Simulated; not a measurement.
A plane-wave DFT run (scalar-relativistic PAW potentials unless the input names others): input and command.

```yaml
crystal:
  lattice:
    - [0.0, 2.6945077654, 2.6945077654]
    - [2.6945077654, 0.0, 2.6945077654]
    - [2.6945077654, 2.6945077654, 0.0]
  atoms:
    - { symbol: Zn, position: [0.25, 0.25, 0.25] }
    - { symbol: S, position: [0.0, 0.0, 0.0] }
basis:
  ecutwfc: 500
kpoints:
  mp_grid: { grid: [8, 8, 8] }
hamiltonian:
  xc: r2scan
  hubbard: { sites: [{ species: Zn, l: p, u_eff: 40.0 }] }
scf:
  occupations: { method: gaussian, width: 0.02 }
  max_iter: 100
output:
  forces: true
  eigenvalues: true
  stress: true
```

```bash
dft run input.yaml --threads 2 --pin off --max-ram 5120MiB --backend cpu --events-out ev --progress --plain --runs-dir out
```

Abridged log:
```
Zn: projections on atomic orbitals take those of the free atom [Ar] 3d10 4s2, of charge +0.00 (hamiltonian.pseudopotentials.projection_atoms); the dataset's partial waves leave at most 6.8e-7 of an orbital's norm unspanned inside its sphere
Zn: the file doesn't list 4p, so it is added from the neutral free atom; the dataset's partial waves leave at most 1.1e-4 of an orbital's norm unspanned inside its sphere
S: projections on atomic orbitals take those of the free atom [Ne] 3s2 3p4, of charge +0.00 (hamiltonian.pseudopotentials.projection_atoms); the dataset's partial waves leave at most 1.6e-7 of an orbital's norm unspanned inside its sphere
Pseudopotentials: kind: paw
Pseudopotential: Zn, paw, valence charge 12, recommended cutoff 500 eV (meta_gga)
Pseudopotential: S, paw, valence charge 6, recommended cutoff 500 eV (meta_gga)
Functional definition: r2SCAN
Crystal: 2 atoms, lattice volume = 39.126 Å³
Basis set: ecut = 500 eV, 965 PW (Γ), exchange–correlation on 120×120×120 points (64 copies of the dense FFT grid, shifted against one another)
Bands: 13, of which v1, the nominal top of the filled ones, is band 9 counted from 1 (8 counted from 0)
Symmetry: 24 space group operations
Space group: F-43m (ITA 216), of the structure as read, at distance tolerance 3.4e-5 Å
k-points: 29 of 512 (time reversal used)
Initial density: superposition of atomic densities (chi_scale 0.1, normalization cell, long waves kept (reshape's long-wave potential 0.00 eV rms))
Initial wavefunctions: pseudopotential atomic-orbital guess
Functional: x = r2scan, c = r2scan; τ floored in thin density (d = 2e-4 eV/Å³)
SCF iter   1: F=—  HF=-4223.000242 eV  |F-HF|=—  |Δ(HF+E_count)|=         —  Δρ=8.77e-2  dr2=3.65e0  dr2_τ=1.60e-1  ethr=3.10e-3  ⟨swp⟩=7.2  Hψ=2780  notcnv=0
SCF iter   2: F=—  HF=-4221.857337 eV  |F-HF|=—  |Δ(HF+E_count)|=    1.14e0  Δρ=1.88e-2  dr2=1.47e-1  dr2_τ=2.40e-2  ethr=3.10e-3  ⟨swp⟩=4.0  Hψ=1354  notcnv=0
SCF iter   3: F=—  HF=-4221.943664 eV  |F-HF|=—  |Δ(HF+E_count)|=   8.63e-2  Δρ=9.30e-3  dr2=2.01e-2  dr2_τ=3.45e-4  ethr=8.15e-4  ⟨swp⟩=3.4  Hψ=909  notcnv=0
SCF iter   4: F=—  HF=-4221.965083 eV  |F-HF|=—  |Δ(HF+E_count)|=   2.14e-2  Δρ=6.12e-3  dr2=9.26e-3  dr2_τ=1.44e-4  ethr=1.12e-4  ⟨swp⟩=3.7  Hψ=1273  notcnv=0
SCF iter   5: F=—  HF=-4221.960295 eV  |F-HF|=—  |Δ(HF+E_count)|=   4.79e-3  Δρ=5.85e-4  dr2=1.30e-4  dr2_τ=1.53e-5  ethr=5.15e-5  ⟨swp⟩=3.6  Hψ=999  notcnv=0
SCF iter   6: F=—  HF=-4221.960377 eV  |F-HF|=—  |Δ(HF+E_count)|=   8.18e-5  Δρ=2.33e-4  dr2=2.66e-5  dr2_τ=2.90e-6  ethr=7.24e-7  ⟨swp⟩=2.3  Hψ=984  notcnv=0
SCF iter   7: F=—  HF=-4221.960366 eV  |F-HF|=—  |Δ(HF+E_count)|=   1.10e-5  Δρ=1.53e-5  dr2=6.99e-8  dr2_τ=2.63e-9  ethr=5.56e-10  ⟨swp⟩=8.7  Hψ=3236  notcnv=0
SCF iter   8: F=-4221.960366 eV  HF=-4221.960366 eV  |F-HF|=8.47e-9  |Δ(HF+E_count)|=   4.91e-8  Δρ=5.10e-6  dr2=1.12e-8  dr2_τ=6.30e-10  ethr=3.89e-10  ⟨swp⟩=4.2  Hψ=1901  notcnv=0
SCF 1 converged in 8 iterations: F = -4221.960366 eV  dr2 = 1.12e-8
SCF converged after 8 iterations
Free energy (F): -4221.960366 eV
Harris-Foulkes:  -4221.960366 eV  (|F-HF|=8.47e-9)
Internal energy: -4221.960366 eV  (E = F + TS)
E sigma→0 (E₀):  -4221.960366 eV
Fermi energy:    8.113891 eV
--- Forces (eV/Å), atoms counted from 1 ---
  atom   1  Zn     0.00000000     0.00000000     0.00000000
  atom   2  S      0.00000000     0.00000000     0.00000000
--- Stress (GPa, compression-positive) ---
       32.683147       0.000000       0.000000
        0.000000      32.683147       0.000000
        0.000000       0.000000      32.683147
  P = ⅓ Tr σ = 32.6831 GPa (326.831 kbar)
Occupation matrices written to <dir>
```

Problem. Find the fault.

Solution. The fault is an enormous or negative U (hamiltonian.hubbard: not typed → {"sites": [{"species": "Zn", "l": "p", "u_eff": 40.0}]}, the first being the value of the sound run). Setting it back cures it. The run converged all the same, with an energy at zero smearing 5.7 eV/atom above the reference's (the Hamiltonian itself differs), pressure 32.68 GPa, largest force 0.000 eV/Å, gap on the mesh 1.81 eV, so convergence alone doesn't show that an input is right. A reference run on usual settings, whose relaxation ended at this geometry, converged, and the end of its own relaxation has pressure 0.00 GPa, largest force 0.000 eV/Å, gap on the mesh 2.70 eV.

Time: 7.5 s on 2 threads of AMD EPYC 7571, with other jobs on the host, peak memory 0.48 GiB.